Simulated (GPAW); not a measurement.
Runs of GPAW 26.7.0 on Ti3Sn. It takes space group Pm-3m (No. 221, cubic). Conventional cell: a = 4.157 Å, b = 4.157 Å, c = 4.157 Å, α = 90.00°, β = 90.00°, γ = 90.00°. Around Sn (site symmetry m-3m) lie 12 Ti at 2.94 Å. Ti (site symmetry 4/mmm) is surrounded by 4 Sn at 2.94 Å and 8 Ti at 2.94 Å. Measurements of this composition are mostly on another form, of space group No. 194.

```tsv
task	level	spin	cell	band path	band points	optimizer	fmax	max steps	gap on the mesh (eV)	pressure (GPa)	relaxed volume (Å³/atom)
band structure	PBEsol	off	as given	GXMGRX,MR	100	-	-	-	-	-4.1	-
relaxation of cell and atoms	PBEsol+D3	off	relaxed	-	-	BFGS	0.02 eV/Å	60	none	0.0	16.76
relaxation of cell and atoms	PBEsol	off	relaxed	-	-	BFGS	0.02 eV/Å	60	none	0.1	17.32
band structure	PBEsol	SOC, no magnetisation	as given	GXMGRX,MR	100	-	-	-	-	-4.1	-
relaxation of cell and atoms	PBEsol+D3(BJ)	off	relaxed	-	-	BFGS	0.02 eV/Å	60	none	-0.1	(a)
relaxation of cell and atoms	PBEsol+D3(BJ)+ATM	off	relaxed	-	-	BFGS	0.02 eV/Å	60	none	0.0	16.72
relaxation of cell and atoms	PBEsol+D4	off	relaxed	-	-	BFGS	0.02 eV/Å	60	none	0.0	(b)
```

Alike in all rows: potentials or basis PAW data sets generated in the run's folder for this functional, pw; k mesh 7 × 7 × 7; cutoff (eV) 600; smearing fermi-dirac 0.05 eV.

Task: Fill in the values left out.

Result: (a) 16.58; (b) 17.13.

Caveats: the real-space grid changes only in steps as the cell moves (some runs); pairwise dispersion overbinds metals, which lowers pressure and volume (some runs); spin-orbit coupling is left out, which moves the levels of the heavy elements (some runs); spin-orbit coupling was added after a scalar SCF, so levels and gaps hold it while energy, forces, pressure and moments don't (some runs); this program's spin-orbit splittings come out too wide for heavy elements (some runs).

A k mesh can miss the band edges, and rows without SOC leave out spin-orbit coupling on Sn.

A gap of «none» marks a metal or a gap under the smearing width.

Time and hardware: 7 timed runs behind this (inputs of 4 atoms) took 1.9 to 2.6 min of wall time each (median 2.5 min), on one thread of Arm Neoverse V1 or Arm Neoverse V2. Of these: PBEsol cell relaxation, 1.9 min; PBEsol+D4 cell relaxation, 2.5 min; PBEsol+D3 cell relaxation, 2.5 min; PBEsol+D3(BJ) cell relaxation, 2.5 min; PBEsol band structure (2 runs), 2.6 min each. The times give a sense of scale, and aren't a controlled comparison. The hosts were shared, so the times are rough.
